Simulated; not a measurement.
Runs of the program on NbC (Niobocarbide). It takes space group Fm-3m (No. 225, cubic). Conventional cell: a = 4.469 Å, b = 4.469 Å, c = 4.469 Å, α = 90.00°, β = 90.00°, γ = 90.00°. Nb (site symmetry m-3m) has 6 C at 2.23 Å as nearest neighbours. C (site symmetry m-3m) has 6 Nb at 2.23 Å as nearest neighbours.

```tsv
task	level	spin	cell	k mesh	cutoff (eV)	points for each segment of the path	gap on the mesh (eV)	pressure (GPa)
band structure	r2SCAN	off	as given	10 × 10 × 10	500	14	none	(a)
relaxation of cell and atoms	revPBE	off	relaxed	10 × 10 × 10	420	-	none	0.0
band structure	BLYP	off	as given	10 × 10 × 10	420	14	none	13.8
band structure	r2SCAN	SOC, no magnetisation	as given	7 × 7 × 7	500	14	none	2.7
```

Alike in all rows: potentials or basis built-in PAW; smearing fermi-dirac 0.05 eV.

**Question.** Estimate the missing entries.

**Answer.** (a) 2.6.

Caveats: the PAW data sets come from PBE, with cores solved anew for the run's functional, which leaves a small shift of forces and pressure; the plane-wave basis is chosen anew once the cell has moved, so the energies of steps on either side of that aren't comparable (some runs).

A k mesh can miss the band edges, and rows without SOC leave out spin-orbit coupling on Nb.

A gap of «none» marks a metal or a gap under the smearing width.

Runs at the PBE level aren't shown here.

Wall times with 2 atoms in the input: BLYP band structure, 0.57 s; r2SCAN band structure, 1.1 s; revPBE cell relaxation, 1.1 s; r2SCAN band structure with spin-orbit coupling, 4.5 s. They ran on 2 threads of AMD EPYC 9R45 (Zen 5). Each time covers all that its run computed. The hosts were shared, and the program was a development build.
